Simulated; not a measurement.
Predict the output of the script below (the Python package of the program (0.2.0)).

Contents of `sns.cif`:
```cif
data_SnS
_cell_length_a 4.101219
_cell_length_b 4.101219
_cell_length_c 4.101219
_cell_angle_alpha 60.00000
_cell_angle_beta 60.00000
_cell_angle_gamma 60.00000
_symmetry_space_group_name_H-M 'P 1'
_symmetry_Int_Tables_number 1
loop_
_symmetry_equiv_pos_as_xyz
'x, y, z'
loop_
_atom_site_label
_atom_site_type_symbol
_atom_site_fract_x
_atom_site_fract_y
_atom_site_fract_z
Sn1 Sn    0.500000    0.500000    0.500000
S2 S    0.000000    0.000000    0.000000
```

`xc.py`:
```python
"""Functional comparison for SnS (totals differ with the potentials too)."""

import dft as az
from ase.io import read

atoms = read("sns.cif")
cell = az.Crystal.from_ase(atoms)

job = (
    cell.calculation()
    .pseudopotentials("paw")
    .basis(16 * az.Ha)
    .kpoints(6)
    .occupations("Fixed")  # whole-number filling, right only where there is a gap
    .stress()
)

rows = []
for value in ["pbesol", "lda", "blyp"]:
    report = job.functional(value).run(threads=1).report
    rows.append((value, report["free_energy_ev"] / len(report["lattice"]["sites"]), report["n_iterations"], sum(report["stress_gpa"][i][i] for i in range(3)) / 3, report["n_kpoints"]))

print("  functional   F/atom (eV)    iterations       P (GPa)      k-points")
for row in rows:
    print(f"{str(row[0]):>12s}  {row[1]:12.5f}  {row[2]:12d}  {row[3]:12.3f}  {row[4]:12d}")
```

Output of `python xc.py`:
```text
  functional   F/atom (eV)    iterations       P (GPa)      k-points
      pbesol   -3417.78765             7        -2.184            16
         lda   -3374.97086             6        -3.730            16
        blyp   -3474.00314             6         5.239            16
```

From lowest to highest: LDA (-3.7 GPa), PBEsol (-2.2 GPa) and BLYP (5.2 GPa). At a fixed cell a lower pressure usually means a smaller equilibrium volume, so LDA prefers the smallest cell and BLYP the largest. Gaps by band count in the reports: PBEsol 0.71 eV, LDA 0.67 eV and BLYP 0.40 eV (Kohn-Sham values on this mesh, as a rule under measured gaps).

Pressure is positive in compression. The structure is a deposited one; some such entries were measured under pressure or heat, so a shift against it needn't be the functional's error alone. Total energies of different functionals can't be compared; pressures, moments and gaps at this one structure can. Run time: 4 s on 1 thread of Arm Neoverse V1 (shared host), peak memory 0.41 GiB.
